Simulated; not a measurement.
## SrSi: strain energy, fitted

SrSi, Cmcm, a = 4.829 Å, b = 11.313 Å, c = 4.053 Å. The structure is a COD entry; whether it is the stable form wasn't checked. The program: r2SCAN, PAW, 500 eV, Γ-centred 8×4×10 mesh on 8 atoms, Gaussian smearing 0.10 eV; no spin polarisation. Series: uniaxial strain along c, with a, b and atoms relaxed; x is the strain in per cent. y is the free energy over the unstrained cell, V0 = 27.678 Å³/atom.

| x (%) | y (meV/atom) |
| --- | --- |
| -4.5 | ? |
| -3.0 | 7.79 |
| -1.5 | 1.89 |
| 0.0 | 0.00 |
| 1.5 | 1.84 |
| 3.0 | 6.78 |
| 4.5 | 14.20 |

Question: Fit y = c2 x² + c3 x³ to the other rows, turn c2 into a modulus, and predict the missing energy.

Answer: Least squares on the rows shown. y = 0.80371 x² − 0.022130 x³. In eV per unit strain² c2 is 8.037; this is Young's modulus along the axis (E = ½ Y V0 ε²): 2 × 8.037 × 160.2 / (27.678) = 93 GPa. At x = -4.5 the fit asked for gives 18.29 meV/atom. The run gave 18.21 meV/atom, so the fit is 0.08 meV/atom too high, within the rms miss on the fitted rows (0.09 meV/atom).

Cost: 7 runs of about 38 core-minutes in all, on Intel Xeon Processor @ 2.70GHz (shared hosts).